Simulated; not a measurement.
# LaRu3Si2

The computed numbers are results of r²SCAN, scalar-relativistic (no spin polarisation) in a plane-wave PAW code at 500 eV, 6×6×4 k-mesh, Gaussian smearing of 0.05 eV. The datasets are the program's generated set soft_2.

```
CELL_PARAMETERS angstrom
5.94519 0.00000 0.00000
-2.97260 5.14869 0.00000
0.00000 0.00000 6.53946
ATOMIC_POSITIONS crystal
La 0.00000 0.00000 0.00000
La 0.00000 0.00000 0.50000
Si 0.33333 0.66667 0.00000
Si 0.66667 0.33333 0.50000
Si 0.66667 0.33333 0.00000
Si 0.33333 0.66667 0.50000
Ru 0.50000 0.00000 0.25000
Ru 0.50000 0.50000 0.75000
Ru 0.00000 0.50000 0.25000
Ru 0.50000 0.00000 0.75000
Ru 0.50000 0.50000 0.25000
Ru 0.00000 0.50000 0.75000
```

The chain of runs began from a cell as deposited in COD, expanded in volume. The relaxation changed the space group from P63/m to P6/mmm (read at 0.02 Å), so the results may not describe the measured structure.

The cell above was scaled in volume, and shape and atoms were relaxed at each volume within its symmetry. Energies are counted from the cell above.

Cell and atoms are those of this level's equilibrium.

```
V (Å³/atom)  ΔE (meV/atom)  P from the stress (GPa)
     16.014          16.29                     8.07
     16.347           3.94                     3.82
     16.681           0.00                     0.00
     17.015           3.62                    -3.44
     17.348          14.01                    -6.52
     17.849          40.82                   -10.56
```

**Question.** Do the energies and the pressures agree? Compare −ΔE/ΔV between neighbouring points (1 meV/Å³ = 0.1602 GPa) with the mean of their pressures.

**Answer.** 
```tsv
interval (Å³/atom)	−ΔE/ΔV (GPa)	mean P (GPa)
16.01 to 16.35	5.9	5.9
16.35 to 16.68	1.9	1.9
16.68 to 17.01	-1.7	-1.7
17.01 to 17.35	-5.0	-5.0
17.35 to 17.85	-8.6	-8.5
```
They differ by 0.04 GPa at most.

**Question.** What do the two routes give for V0, B0 and B0′?

**Answer.** A third-order Birch–Murnaghan fit of the energies: V0 = 16.68 Å³/atom, B0 = 181 GPa, B0′ = 4.4. A polynomial of P in ln V, with B = −dP/d ln V at P = 0: V0 = 16.68 Å³/atom, B0 = 181 GPa, B0′ = 4.3.

B0·V0 = 181.1 GPa × 16.68 Å³ = 18.86 eV/atom sets the scale: near the minimum ΔE ≈ ½ B0 V0 x², with x = V/V0 − 1, and a pressure of 1.8 GPa squeezes the volume by about 1 %. At the ends of the curve: x = −4.0 % predicts 15.1 meV/atom and the run gives 16.3; x = +7.0 % predicts 46.1 meV/atom and the run gives 40.8. Compression costs more and expansion less than the parabola says, since the crystal stiffens as it shrinks; B0′ measures that.

Spin–orbit coupling, which matters for such heavy elements, is left out. The run is a metal.

Wall-clock times with 12 atoms in the input, where recorded: r2SCAN fixed-volume relaxation (5 runs), 27 to 42 s each; r2SCAN single point, 44 s. They ran on 4 threads of Intel Xeon 6975P-C (Granite Rapids). Launch command: `dft run input.yaml --threads 4 --pin off --max-ram 8192MiB --backend cpu --events-out ev --progress --plain --runs-dir out`. This isn't a like-for-like benchmark. The hosts were shared with other jobs. The program was a development build.
